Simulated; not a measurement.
# Two inputs for GaAsO4

Cell: a measured structure from the Crystallography Open Database (COD), taken as it stands.

Space group P3_121 (No. 152); a = 5.0400, c = 11.4080 Å, γ = 120.00°.

```csv
site,Wyckoff,site symmetry,x,y,z
Ga,3a,.2.,0.4542,0.0000,0.3333
As,3b,.2.,0.4539,0.0000,0.8333
O7,6c,1,0.4010,0.3120,0.3851
O13,6c,1,0.4020,0.2890,0.8736
```

One atom of each set is listed.

Reference run. All values are calculated (DFT, PBE, plane waves and PAW, scalar-relativistic, 420 eV cutoff, Γ-centred 5×5×2 k-points, Fermi–Dirac smearing 0.02 eV), not measured.

Question: The input is changed as follows: `kpoints.mp_grid.grid`: [5, 5, 2] → [1, 1, 1]; `scf.max_iter`: not typed → 100. What happens to V_zz (10²¹ V/m²) and η?

Answer: 

| site | V_zz reference | η reference | V_zz changed | η changed |
| --- | --- | --- | --- | --- |
| Ga | 2.14 | 0.64 | -1.64 | 0.06 |
| As | 1.06 | 0.43 | 2.64 | 0.47 |
| O7 | 13.66 | 0.45 | 13.56 | 0.52 |
| O13 | 13.75 | 0.40 | 12.42 | 0.61 |

The largest change of V_zz along a kept axis is on O13, from 13.75 to 12.42. The whole tensor moves most on As, by 3.28 along its most changed direction. In per cent, |V_zz| changes by -10 to -1 on O (all sites that start above 0.5, bar those whose gradient vanishes or changes sign or whose main axis turns by over 40°). Where |V_zz| stays above 0.1 and the axes keep their order, η moves most on O13, from 0.40 to 0.61. On Ga, As the largest principal value lies along another axis in the second run, so the two V_zz can't be compared directly. At these positions the changed run has forces up to 1.7 eV/Å, so its atoms aren't at their own equilibrium. SCF iterations: 7 and 8. The changed input holds the Γ point alone as its k-mesh, so its numbers aren't properties of the crystal.

On the reference run: The calculated pressure of 9 GPa (PBE) comes largely from the unrelaxed atoms: it is 1.9 GPa once they are relaxed in the same cell. The largest force is 1.1 eV/Å, so the atoms aren't at the calculated equilibrium and relaxing them would move these values.

Time and hardware: 3 timed runs behind this (inputs of 18 atoms) took 4.7 to 57 s of wall time each, on one thread of Intel Xeon 6975P-C (Granite Rapids). Launch command: `dft run input.yaml --threads 1 --pin off --max-ram 2560MiB --backend cpu --events-out ev --progress --plain --runs-dir out`. The hosts were shared, and the program was a development build.
